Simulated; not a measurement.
Ca3SiO: do energies and stresses tell the same story?

Method: DFT PBE, scalar-relativistic, plane waves, PAW.

Cutoff 420 eV; k points 8×8×8 on the computed 10-atom cell (Γ-centred); Gaussian smearing, width 0.01 eV; no spin polarisation.

Relaxed cell: Imma, a = 6.666 Å, b = 9.428 Å, c = 6.694 Å, α = 90.00°, β = 90.00°, γ = 90.00°, 10 atoms in the primitive cell. Whether it is the stable form of this composition wasn't checked.

Energies at zero smearing and pressures from the stress tensor, at volumes with shape and atoms relaxed:
```csv
V (Å³/atom),E − E(first) (meV/atom),P (GPa)
18.509,0.00,9.98
19.140,-32.99,6.85
19.771,-54.61,4.21
20.403,-66.61,1.95
21.034,-70.38,0.02
21.665,-67.07,-1.65
22.296,-57.84,-3.04
23.137,-37.67,-4.60
```

Problem. Check P = −dE/dV between neighbouring volumes, and get the bulk modulus from the pressures alone.

Solution. With 1 eV/Å³ = 160.2 GPa:
```tsv
middle V (Å³/atom)	−ΔE/ΔV (GPa)	mean P (GPa)
18.825	8.377	8.418
19.456	5.489	5.533
20.087	3.047	3.084
20.718	0.958	0.985
21.349	-0.841	-0.819
21.980	-2.343	-2.345
22.716	-3.842	-3.816
```

The two differ by 0.04 GPa at most. The mean of two end pressures misses the average over a step by about ΔV² P″/12, up to 0.04 GPa here; with that taken off 0.02 GPa remains. Around V = 21.034 Å³/atom, the two neighbours give B = −V ΔP/ΔV = 21.034 × 3.61 / 1.262 = 60.1 GPa, against B0 = 59.2 GPa from the Birch–Murnaghan fit of the energies.

Cost: 9 runs of about 42 core-minutes in all, on Arm Neoverse V1 (shared hosts).